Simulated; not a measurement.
**N vacancy in GaN**

Computed with an electronic-structure code, DFT PBE, scalar-relativistic, plane waves, PAW. Run with 420 eV cutoff, 3×3×3 k-mesh, Gaussian smearing of 0.01 eV, collinear spin in charge 0, +2 alone.

Host crystal, relaxed:

```yaml
crystal:
  lattice:
    - [3.21837, 0.00000, 0.00000]
    - [-1.60919, 2.78719, 0.00000]
    - [0.00000, 0.00000, 5.24317]
  atoms:
    - { symbol: Ga, position: [0.66667, 0.33333, 0.49913] }
    - { symbol: Ga, position: [0.33333, 0.66667, 0.99913] }
    - { symbol: N, position: [0.66667, 0.33333, 0.87587] }
    - { symbol: N, position: [0.33333, 0.66667, 0.37587] }
```

Supercell of 16 atoms, rows in host cell vectors: 0 0 1; 2 2 0; -2 0 0. Atoms relax at the host's cell, keeping the symmetry that the supercell leaves at the site. The cell is small, so energies carry finite-size errors of tenths of an eV. The host's Kohn–Sham gap is 1.71 eV. Atoms are taken from and returned to the elements' standard states. Charged cells are corrected for image charges with the computed static dielectric tensor (mean 10.9) and aligned with the host's potential at far atoms (alignment terms reach 1.25 eV; the program doubts the alignment in some charges, where it is up to 1.25 eV). No band-filling term is added, and the Fermi level counts from the host's valence band top.

Defect: N vacancy at (0.667, 0.333, 0.876) of the host cell.

(1) What is the formation energy of the neutral defect?

(2) Does the neutral defect carry a moment, and how do its surroundings relax?

(3) Charges +2, +1, 0 were computed. Which is stable where in the gap?

## Answers

(1) 3.34 eV.

(2) It changes the cell's moment by 0.26 μB (a fraction, from partly filled bands). The nearest neighbours before are 3 Ga at 1.97 Å, 1 Ga at 1.98 Å; after relaxation the atoms near the site are 1 Ga at 1.90 Å, 3 Ga at 1.92 Å; the largest move is 0.08 Å.

(3) Among the charges computed the stable one is +1 at the valence band top and stays so across the gap. In charge +2, 0 the extra carrier would gain by moving to a band edge of the host, so it isn't bound in the gap. In charge +2, 0 the cell has partly filled bands: a level of the defect may be part filled, the carrier may sit in the host's bands, or levels may cross between the k points, so transitions that involve it are doubtful. Without the alignment that the program doubts, the level (+1/0) would lie at 1.39 eV, inside the gap, so these runs don't decide whether the defect changes charge there. Levels between neighbouring charges: (+2/+1) -0.39 eV, (+1/0) 1.94 eV.

Cost: 6 of the runs behind this (inputs of 2 to 16 atoms) needed 3.4 to 28 s of wall time each (median 8.5 s), on 1 to 4 threads of AMD EPYC 9R45 (Zen 5) or Arm Neoverse V2 (where recorded). Of these: PBE single point (16 atoms), 3.4 s on 4 threads; PBE relaxation (3 runs, 15 atoms), 5.1 to 13 s each on 4 threads. This isn't a like-for-like benchmark. Some machines were shared with other jobs. The program was a development build.
